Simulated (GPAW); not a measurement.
PW, 8 atoms in the cell. The structure is orthorhombic, space group Pnma (No. 62). Conventional cell: a = 5.717 Å, b = 3.238 Å, c = 6.219 Å, α = 90.00°, β = 90.00°, γ = 90.00°. W (site symmetry m) is surrounded by 5 P at 2.36 to 2.51 Å. P (site symmetry m) has 5 W at 2.36 to 2.51 Å as nearest neighbours. 

| Item | Value |
| --- | --- |
| Program | GPAW 26.7.0 |
| Task | band structure |
| Functional | LDA |
| Potentials or basis | the program's PAW data sets (release 1.2.1) made for this functional |
| Cutoff | 600 eV |
| Basis | pw |
| k mesh | 3 × 6 × 3 |
| Occupations | fermi-dirac, width 0.05 eV |
| Spin | no spin polarisation |
| Maxiter | 150 |
| Band path | GXSYGZURTZ,YT,UX,SR |
| Band points | 100 |

Potentials or basis: the program's PAW data sets (release 1.2.1) made for this functional, pw.

Command:

```console
$ OMP_NUM_THREADS=1 python run.py
```

Hardware: 1 thread of Intel(R) Xeon(R) Processor @ 2.50GHz (Skylake/Cascade Lake), with other jobs on the host.

Question: How long does it take, and how much memory?

Answer: Wall time 14 min on 1 thread of Intel(R) Xeon(R) Processor @ 2.50GHz (Skylake/Cascade Lake), on a shared host, peak memory 1.1 GiB. Counts: scf iterations 18, plane waves 3859, bands 66, k points 28.
